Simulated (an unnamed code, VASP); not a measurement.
# HCl: VASP beside the unnamed code

The input INCAR:

```
PREC = Accurate ; ENCUT = 520
EDIFF = 1E-6 ; ISMEAR = 0
SIGMA = 0.02 ; LREAL = False
LASPH = True ; NELM = 100
ALGO = Normal ; ISIF = 2
LWAVE = False ; LCHARG = True
GGA = PS ; LELF = True
LVHAR = True ; NBANDS = 16
```

Contents of KPOINTS:

```
Automatic mesh
0
Gamma
  6 6 4
```

Contents of POSCAR:

```
HCl
1.0
    3.9681033954      0.0000000000      0.0000000000
    0.0000000000      3.9806474964      0.0000000000
    0.0000000000      0.0000000000      5.2751199326
H Cl
2 2
Direct
    0.0000000000      0.0000000000      0.7108865697
    0.5000000000      0.5000000000      0.2108865697
    0.0000000000      0.0000000000      0.9571134303
    0.5000000000      0.5000000000      0.4571134303
```

Input for the unnamed code:

```yaml
crystal:
  lattice:
    - [3.9681033954, 0.0, 0.0]
    - [0.0, 3.9806474964, 0.0]
    - [0.0, 0.0, 5.2751199326]
  atoms:
    - { symbol: H, position: [0.0, 0.0, 0.7108865697] }
    - { symbol: H, position: [0.5, 0.5, 0.2108865697] }
    - { symbol: Cl, position: [0.0, 0.0, 0.9571134303] }
    - { symbol: Cl, position: [0.5, 0.5, 0.4571134303] }
basis:
  ecutwfc: 420
kpoints:
  mp_grid: { grid: [6, 6, 4] }
  band_path: { path: [VBM, CBM], npoints: 2 }
hamiltonian:
  xc: pbesol
scf:
  occupations: { method: gaussian, width: 0.02 }
output:
  forces: true
  stress: true
  eigenvalues: true
checkpoint:
  read: start.run
  write: ck
  compress: false
  write_wavefunctions: false
  write_every: 100000
```

Alike in both runs: task single point; functional PBEsol; k mesh 6 × 6 × 4; occupations gaussian, width 0.02 eV; no spin polarisation.

```csv
,VASP,unnamed code
version,VASP 6.6.1,unnamed code
potentials or method,"VASP PAW PBE potentials, release 64 (H, Cl)","scalar-relativistic, plane waves, PAW"
plane-wave cutoff (eV),520,420
valence electrons in the cell,16,16
```

|  | VASP | unnamed code | unnamed code less VASP |
| --- | --- | --- | --- |
| gap on the k mesh at the Fermi level (eV) | 5.10 | 5.08 | -0.026 |
| least direct gap on the mesh (eV) | 5.10 | 5.08 | -0.026 |
| pressure (GPa) | -0.3 | -0.1 | +0.24 |
| largest component of the traceless stress (GPa) | 0.26 | 0.07 | -0.189 |
| rms of the force components (eV/Å) | 0.058 | 0.000 | -0.0577 |

Atom by atom the forces differ by 0.058 eV/Å (rms over components). The functional is the same, so the differences come from potentials, cutoffs and numerics.

Caveats: the PAW data sets were made with another functional, which shifts forces and pressure a little (VASP). A k mesh can miss the band edges. PBEsol gaps usually lie below the measured ones, often by a third to a half.

Time and hardware:

|  | VASP | unnamed code |
| --- | --- | --- |
| wall time | not given | 16 s |
| run on | 1 core | 1 thread |
| processor | Intel Xeon Platinum 8375C (Ice Lake) | not recorded |
| launch command | `mpirun -np 1 vasp_std > vasp.out` | `dft run input.yaml --threads 1 --pin off --max-ram 1331MiB --backend cpu --events-out ev --progress --plain --runs-dir out` |

Each run was timed once on a shared host, so it is rough. A run may also have computed things that aren't shown. The unnamed code was a development build.
